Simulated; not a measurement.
**Calculated with an electronic-structure code: NaCuO2, settings compared**

Input:

```yaml
crystal:
  lattice:
    - [-1.36373137, 5.20554906, 0.0]
    - [6.81722798, -5.20554906, 0.0]
    - [-1.36484271, -0.03331039, 3.15228179]
  atoms:
    - { symbol: O, position: [0.0175, 0.7875, 0.92] }
    - { symbol: O, position: [0.5175, 0.2875, 0.92] }
    - { symbol: O, position: [0.4825, 0.7125, 0.08] }
    - { symbol: O, position: [0.9825, 0.2125, 0.08] }
    - { symbol: Na, position: [0.0, 0.5, 0.5] }
    - { symbol: Na, position: [0.5, 0.0, 0.5] }
    - { symbol: Cu, position: [0.0, 0.0, 0.0] }
    - { symbol: Cu, position: [0.5, 0.5, 0.0] }
kpoints:
  mp_grid: { grid: [6, 4, 6], shift: [0.0, 0.0, 0.0] }
magnetization:
  spin_polarized: false
scf:
  occupations: { method: tetrahedron }
hamiltonian:
  pseudopotentials: { kind: paw }
  xc: pbe
  hubbard:
    projectors: atomic
    sites:
      - { species: Cu, l: d, u_eff: 1.33 }
      - { species: O, l: p, u_eff: 7.0 }
basis:
  ecutwfc: 420
output:
  forces: true
  stress: true
  eigenvalues: true
  write_density: true
  write_potential: true
  elf: true
  volumetric_format: npy
```

The command:

```bash
dft run input.yaml --threads 1 --pin off --max-ram 2560MiB --backend cpu --events-out ev --progress --plain --runs-dir out
```

Origin of the cell: a database entry, scaled a little.

Output of this run (shortened):

```
SCF iter   1: F=—  HF=-18479.961619 eV  Δρ=1.19e-1  dr2=1.03e1
SCF iter   2: F=—  HF=-18482.620767 eV  Δρ=6.40e-2  dr2=2.06e0  defer=257
SCF iter   3: F=—  HF=-18483.788818 eV  Δρ=1.04e-1  dr2=7.62e0  defer=279
SCF iter   4: F=—  HF=-18482.787256 eV  Δρ=9.12e-3  dr2=9.24e-2  defer=279
SCF iter   5: F=—  HF=-18482.778060 eV  Δρ=7.70e-3  dr2=3.77e-2  defer=287
SCF iter   6: F=—  HF=-18482.777341 eV  Δρ=2.53e-3  dr2=4.65e-3  defer=287
SCF iter   7: F=—  HF=-18482.776822 eV  Δρ=9.82e-4  dr2=6.12e-4  defer=287
SCF iter   8: F=—  HF=-18482.776919 eV  Δρ=4.79e-4  dr2=1.22e-4  defer=287
SCF iter   9: F=—  HF=-18482.776924 eV  Δρ=7.53e-5  dr2=4.21e-6  defer=287
SCF iter  10: F=—  HF=-18482.776934 eV  Δρ=2.28e-5  dr2=3.50e-7  defer=287
SCF iter  11: F=-18482.776934 eV  HF=-18482.776934 eV  Δρ=9.01e-6  dr2=5.47e-8
SCF 1 converged in 11 iterations: F = -18482.776934 eV  dr2 = 5.47e-8
SCF converged after 11 iterations
Stability not checked: this state was not tested for a lower state beside it, because cold or Methfessel-Paxton smearing, or corrected tetrahedra, fill the levels in a way that the test cannot read (fill_not_monotonic; […]
Free energy (F): -18482.776934 eV
Harris-Foulkes:  -18482.776934 eV  (|F-HF|=2.06e-8)
Internal energy: -18482.776934 eV  (E = F + TS)
E sigma→0 (E₀):  -18482.776934 eV
Fermi energy:    5.178205 eV
--- Per-component energies (eV) ---
  E_band       = -1519.581330
  E_kinetic    = 1539.128998
  E_local      = -14399.514480  (includes V_loc(G=0)·N_el)
  E_nonlocal   = 1173.966232
  E_hartree    = 6008.989277
  E_xc         = -554.478350
  E_vxc        = -710.751262  (∫ρ·V_xc dr)
  E_hubbard    = 7.676925  (on-site DFT+U / exact-exchange correction)
  E_vhub       = -73.002871  (the Hubbard potential's part of the band-sum identity)
  E_paw        = -4453.708191  (= ΣΔE_a)
  E_vpaw       = -1067.371228  (= ΣTr[D̂ρ^β])
  E_aug_tail   = 0.010142  (compensation charges beyond the density's cutoff)
  E_ewald      = -7804.847487
  E_smearing   = -0.000000  (= −TS)
  Σ components = -18482.776934   (vs F -18482.776934, Δ=0.00e0)
--- Forces (eV/Å), atoms counted from 1 ---
  atom   1  O      0.000136    -0.770170    -0.034290
[… 3 lines left out …]
  atom   5  Na     0.000000     0.000000    -0.000000
  atom   6  Na     0.000000     0.000000     0.000000
  atom   7  Cu     0.000000     0.000000    -0.000000
  atom   8  Cu     0.000000     0.000000    -0.000000
  max |Σ_I F_I| component: 1.11e-16 eV/Å
--- Stress (GPa, compression-positive) ---
       -1.008144      -0.003614       0.010077
       -0.003613      -0.951614       2.422685
        0.010077       2.422687       3.609933
  P = ⅓ Tr σ = 0.5501 GPa (5.501 kbar)
Occupation matrices written to <dir>
```

The same input was run again with these changes:

1. `scf.initial_density.chi_scale` default → 0.0
2. `hamiltonian.xc` pbe → rpbe; `basis.ecutwfc` 420 → "550 eV"
3. `scf.mixing.algorithm` default → anderson; `scf.mixing.beta` default → 0.3
4. `kpoints.mp_grid.shift` [0.0, 0.0, 0.0] → [0.5, 0.5, 0.5]; `scf.convergence.dr2_threshold` default → 1.0e-09

| run | end | SCF iterations | P (GPa) | max force component (eV/Å) | moment (μB) | ΔE(σ→0) (meV/atom) |
| --- | --- | --- | --- | --- | --- | --- |
| base | converged | 11 | 0.55 | 0.770 | – | 0 |
| 1 | converged | 15 | 0.55 | 0.770 | – | 0.00 |
| 2 | converged | 12 | 5.33 | 0.619 | – | – |
| 3 | converged | 14 | 0.55 | 0.770 | – | 0.00 |
| 4 | converged | 13 | 0.55 | 0.770 | – | 0.06 |

Energies are compared only where functional, datasets, charge and starting cell are the same.

Caveats of the base run: forces and stress under tetrahedra may miss the slope of the energy.

Run 2: forces of this functional can be a tenth off on datasets made under PBE.

Time of the base run: 29 s on 1 thread of Intel(R) Xeon(R) Platinum 8175M CPU @ 2.50GHz (Skylake/Cascade Lake), with other jobs on the host, peak memory 0.75 GiB, from the program's own first density.
